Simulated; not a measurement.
# Migration of Na in AlN

These are results of DFT PBE, scalar-relativistic, plane waves, PAW, not measurements. Run with 420 eV cutoff, 2×2×2 k-mesh, Gaussian smearing of 0.02 eV, no spin polarisation.

Host crystal, relaxed:

```
Al N
1.0
     3.13021    0.00000    0.00000
    -1.56510    2.71084    0.00000
     0.00000    0.00000    5.01804
Al N
2 2
Cartesian
  1.5651 0.9036 2.5052
  0.0000 1.8072 5.0142
  1.5651 0.9036 4.4197
  0.0000 1.8072 1.9107
```

In a supercell of 32 host sites with charge +1, interstitial Na hops to an equivalent place, moving 2.51 Å between the relaxed ends. Climbing-image nudged elastic band at fixed cell with images 0 (start) to 6 (end), the path measured over all atoms, converged to 0.05 eV/Å; the order of the saddle wasn't checked, and the small cell leaves errors of about a tenth of an eV.

Supercell rows in host cell vectors: 2 0 0; -2 -2 0; 0 0 -2. Na was set at (0.000, 0.000, 0.458) of the host cell.

At the relaxed start Na has 3 N at 2.09 Å, 3 Al at 2.20 Å, 3 N at 2.35 Å.

Task: How high is the barrier, and where does the atom pass?

Result: 3.28 eV at image 3, where Na has 3 N at 1.93 Å, 3 Al at 2.05 Å.

Cost: 1 run of about 5.8 core-minutes, on Intel Xeon Platinum 8488C (Sapphire Rapids) (shared hosts).